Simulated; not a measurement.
## Structures of SrNiO2: which is lowest?

Plane-wave DFT with scalar-relativistic PAW potentials, cutoff 420 eV, Γ-centred meshes chosen by cell and gap, Gaussian smearing with energies taken to zero width. Every cell was relaxed (cell and atoms) in a run of its own, within the symmetry of its start. Functional: PBE.

Relaxed structures (starts from databases or built by putting these elements on another compound's sites):
A. R-3m, 4 atoms in the computed cell, a = 3.376 Å, c = 15.423 Å; sites (symmetry × multiplicity) Sr -3m × 3, Ni -3m × 3, O 3m × 6; start: built
B. Cmcm, 8 atoms in the computed cell, a = 3.723 Å, b = 16.289 Å, c = 3.763 Å; sites (symmetry × multiplicity) Sr m2m × 4, Ni m2m × 4, O m2m × 4 + m2m × 4; start: database

Rank them by energy. Could pressure change the order?

| structure | group | E − E(lowest) (meV/atom) | V (Å³/atom) | gap on mesh (eV) |
| --- | --- | --- | --- | --- |
| B | Cmcm | 0.0 | 14.26 | 0.00 |
| A | R-3m | 262 | 12.68 | 1.18 |

B is lowest, 262 meV/atom under A. A is denser by 1.58 Å³/atom, so pressure favours it: ΔE/ΔV, with ΔE in eV and 1 eV/Å³ = 160.2 GPa, gives about 27 GPa for equal enthalpy if both cells were rigid; at such pressures compression changes ΔV much, so this is a scale only. Other structures may lie lower than all of these, and vibrations aren't counted.

Moments started parallel, and an antiferromagnetic order may lie lower. Magnetic cells started from one order each; another order can shift an energy by tens of meV per atom.

Of two timed runs behind this (PBE cell relaxation; inputs of 4 to 8 atoms), the shorter needed 2.4 min of wall time and the longer 22 min, on one thread of Arm Neoverse V1 or Arm Neoverse V2. Launch command: `dft run input.yaml --threads 1 --pin off --max-ram 2560MiB --backend cpu --events-out ev --progress --plain --runs-dir out`. The hosts were shared with other jobs. The program was a development build.
